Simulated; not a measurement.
The system is HgS.

```
Hg S
1.0
     0.00000    2.79076    2.79076
     2.79076    0.00000    2.79076
     2.79076    2.79076    0.00000
Hg S
1 1
Direct
  0.00000 0.00000 0.00000
  0.50000 0.50000 0.50000
```

Measurements of this composition are mostly on another form, of space group No. 152.

Program: an electronic-structure code. Alike in all runs: cell as given.

Order these runs on this cell by their pressure, lowest first.
A. level LDA; potentials or basis all-electron LAPW, relativistic spinors; spin SOC, no magnetisation; k mesh 6 × 6 × 6; cutoff (eV) 203; smearing fermi-dirac 0.05 eV; basis error allowed 0.001 eV/atom; mesh quality coarse
B. level PBEsol; potentials or basis all-electron LAPW, scalar-relativistic; spin off; k mesh 8 × 8 × 8; cutoff (eV) 202; smearing fermi-dirac 0.05 eV; basis error allowed 0.001 eV/atom; mesh quality not flagged
C. level BLYP; potentials or basis all-electron LAPW, scalar-relativistic; spin off; k mesh 8 × 8 × 8; cutoff (eV) 203; smearing fermi-dirac 0.05 eV; basis error allowed 0.001 eV/atom; mesh quality not flagged
D. level PBE; potentials or basis all-electron LAPW, scalar-relativistic; spin off; k mesh 4 × 4 × 4; cutoff (eV) 172; smearing fermi-dirac 0.06 eV; basis error allowed 0.004 eV/atom; mesh quality coarse
E. level RPBE; potentials or basis all-electron LAPW, scalar-relativistic; spin off; k mesh 8 × 8 × 8; cutoff (eV) 202; smearing fermi-dirac 0.05 eV; basis error allowed 0.001 eV/atom; mesh quality not flagged

A (-7.6 GPa), B (-4.9 GPa), D (0.0 GPa), E (1.9 GPa), C (4.8 GPa).

Caveats: some runs use coarse meshes; the k mesh is thin for a metal, which can move the energy by tens of meV per atom (some runs).

Wall time of the runs with 2 atoms in the input: PBE single point, 1.8 s; BLYP band structure, 8.5 s; RPBE band structure, 9.6 s; PBEsol band structure, 10 s; LDA band structure with spin-orbit coupling, 64 s. They ran on one thread of Arm Neoverse V2. Launch command: `dft run input.yaml --threads 1 --pin off --max-ram 3072MiB --backend cpu --events-out ev --progress --plain --runs-dir out`. Each time covers all that its run computed. The hosts were shared with other jobs. The program was a development build.
